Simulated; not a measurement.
**CrAgSe2**

The computed numbers are results of PBE, scalar-relativistic (collinear spin) in a plane-wave PAW code at 420 eV, Γ-centred 10×10×10 mesh, 0.05 eV Gaussian smearing. The datasets are the program's generated set soft_2.

```yaml
crystal:
  lattice:
    - [1.87704, 1.08371, 7.02765]
    - [-1.87704, 1.08371, 7.02765]
    - [0.00000, -2.16742, 7.02765]
  atoms:
    - { symbol: Cr, position: [0.99543, 0.99543, 0.99543] }
    - { symbol: Ag, position: [0.14593, 0.14593, 0.14593] }
    - { symbol: Se, position: [0.26693, 0.26693, 0.26693] }
    - { symbol: Se, position: [0.72871, 0.72871, 0.72871] }
```

The chain of runs began from a cell as deposited in COD, expanded in volume.

Magnetic state: ferromagnetic, site spin moments Cr 2.83; Se -0.09, -0.05 μB.

Cell and atoms are those of this level's equilibrium.

The cell has space group R3m (read at 0.01 Å). In it the stress is 0.02, 0.02, 0.00, 0.00, 0.00, 0.00 GPa and the largest force component 0.002 eV/Å. Each change below starts from this cell, without further relaxation. Stress is in GPa, positive in compression, in the order xx, yy, zz, yz, xz, xy; energies are counted from the cell above.

Question: What happens when atom 2 (Ag) is moved by 0.20 Å along x?

Answer: The energy changes by 11.0 meV per cell, and the force on it along the shift is -0.117 eV/Å (−F/u = 0.59 eV/Å²). Stress: 0.16, 0.11, 0.08, -0.13, -0.03, 0.13. The gap on the mesh goes from 0.36 eV to 0.28 eV.
| atom | Fx (eV/Å) | Fy | Fz |
| --- | --- | --- | --- |
| Cr1 | -0.050 | 0.009 | 0.006 |
| Ag2 | -0.117 | -0.027 | 0.101 |
| Se3 | 0.005 | -0.009 | -0.035 |
| Se4 | 0.162 | 0.028 | -0.072 |
In a harmonic crystal the energy would rise by −½F·u = ½ × 0.59 × 0.20² eV = 11.7 meV, close to the run's value; the rest is anharmonic or numerical.

Question: A single strain component, atoms carried along, gave the stress -0.92, -0.92, -2.68, 0.00, 0.00, 0.00. Which component, and about how large?

Answer: An engineering strain of 2 % in zz; the energy changes by 14.7 meV per cell.

The run wasn't fully tested for a lower electronic state. Site moments are of spin, integrated over atomic spheres. The relaxed cell is 4 % larger in volume than the cell of this structure in the Crystallography Open Database (20.66 Å³/atom, 1973).

The Cr moment of 2.83 μB fits Cr³⁺ with a filled majority-spin t2g shell, alongside closed-shell Ag⁺. The small opposite moments on Se follow from covalency: Se p electrons delocalise preferentially into the empty majority-spin eg states of Cr, leaving a minority-spin excess on the anion.

Ag is held softly against sideways motion, at 0.59 eV/Å². The lateral reaction falls mainly on Se4, while Se3 feels almost none, as expected if Se3 sits above Ag and its bond is merely bent. This soft restoring force suits the known mobility of Ag in this compound, but a small displacement gives no migration barrier. The marked axial stress under zz strain suggests that Ag–Se bonds tie the CrSe2 layers together more firmly than a van der Waals gap would, although internal relaxation would probably lower this stiffness. The ferromagnetic solution doesn't establish the magnetic ground state; the real material has a noncollinear order with antiferromagnetic coupling between layers.

Time and hardware: 3 timed runs behind this (inputs of 4 atoms) took 28 to 88 s of wall time each, on 4 threads of Arm Neoverse V2. Launch command: `dft run input.yaml --threads 4 --pin off --max-ram 7168MiB --backend cpu --events-out ev --progress --plain --runs-dir out`. The hosts were shared, and the program was a development build.
